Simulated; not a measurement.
# Debugging a calculation of In3Sb

Intended: In3Sb, r2SCAN, plane waves and PAW. The input:

```yaml
crystal:
  lattice:
    - [4.836962, 0.0, 0.0]
    - [0.0, 4.836962, 0.0]
    - [0.0, 0.0, 4.836962]
  atoms:
    - { symbol: In, position: [0.5, 0.5, 0.0] }
    - { symbol: In, position: [0.5, 0.0, 0.5] }
    - { symbol: In, position: [0.0, 0.5, 0.5], spin: 2.0 }
    - { symbol: Sb, position: [0.0, 0.0, 0.0] }
basis:
  ecutwfc: 500
kpoints:
  mp_grid: { grid: [10, 10, 10] }
hamiltonian:
  xc: r2scan
scf:
  occupations: { method: gaussian, width: 0.1 }
output:
  forces: true
  stress: true
  eigenvalues: true
  populations: true
magnetization:
  spin_polarized: false
```

Command:

```bash
dft run input.yaml --threads 1 --pin off --max-ram 2560MiB --backend cpu --events-out ev --progress --plain --runs-dir out
```

The program printed:

```text
Error: inconsistent input (magnetization.spin_polarized): false but per-atom `spin:`, `per_species`, `initial_magnetization`, `magnetic_field`, or `spin_locking` is set
```

Task: Which fault does the input hold?
A. A smearing wider than the gap allows
B. Starting moments without spin polarisation
C. A functional's name that the program doesn't know
D. Too few SCF iterations allowed
E. Two atoms' positions swapped

Result: B. Moments need two spin channels. The cure is the moments removed, as this run is meant to be without spin (a magnetic crystal would need spin polarisation switched on instead).

Fix:

```diff
 crystal:
   atoms:
-    - { symbol: In, position: [0.0, 0.5, 0.5], spin: 2.0 }
+    - { symbol: In, position: [0.0, 0.5, 0.5] }
-magnetization:
-  spin_polarized: false
```

With the mended input the run converges and gives a pressure of -1.21 GPa, no gap.

The mended run took 22 s on 1 thread of Oxide Virtual Turin-like Processor (Zen 5) (shared host), peak memory 0.72 GiB.